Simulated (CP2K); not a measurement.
The system is AlP.

```
P Al
1.0
     3.85444    0.00000    0.00000
     1.92722    3.33804    0.00000
     1.92722    1.11268    3.14714
P Al
1 1
Direct
  0.75000 0.75000 0.75000
  0.00000 0.00000 0.00000
```

Base run:

* Program: CP2K 2026.2
* Functional: RPBE
* Dispersion: D3
* Potentials or basis: POTENTIAL_UZH P GTH-PBE-q5, Al GTH-PBE-q3; TZVP-MOLOPT-PBE-GTH basis
* Density cutoff: 6123 eV
* k mesh: 8 × 8 × 8
* Occupations: fermi-dirac, width 0.05 eV
* Spin: no spin polarisation

Its results: band gap on the k mesh 1.74 eV, indirect (least direct gap 3.40 eV); pressure 0.3 GPa.

The run is repeated on the same cell with these changes: dispersion from D3 to D3(BJ). What comes out?

Band gap on the k mesh 1.74 eV, indirect (least direct gap 3.40 eV); pressure -7.5 GPa.

Caveats: the potentials were made for another functional, which shifts forces and pressure; the basis of atomic orbitals isn't converged, which shifts pressures, moduli and gaps.

A k mesh can miss the band edges.

Wall times with 2 atoms in the input: RPBE+D3(BJ) single point, 23 s; RPBE+D3 single point, 25 s. They ran on one thread of Intel Xeon 6975P-C (Granite Rapids). The times give a sense of scale, and aren't a controlled comparison. The hosts were shared with other jobs, which can slow a run.
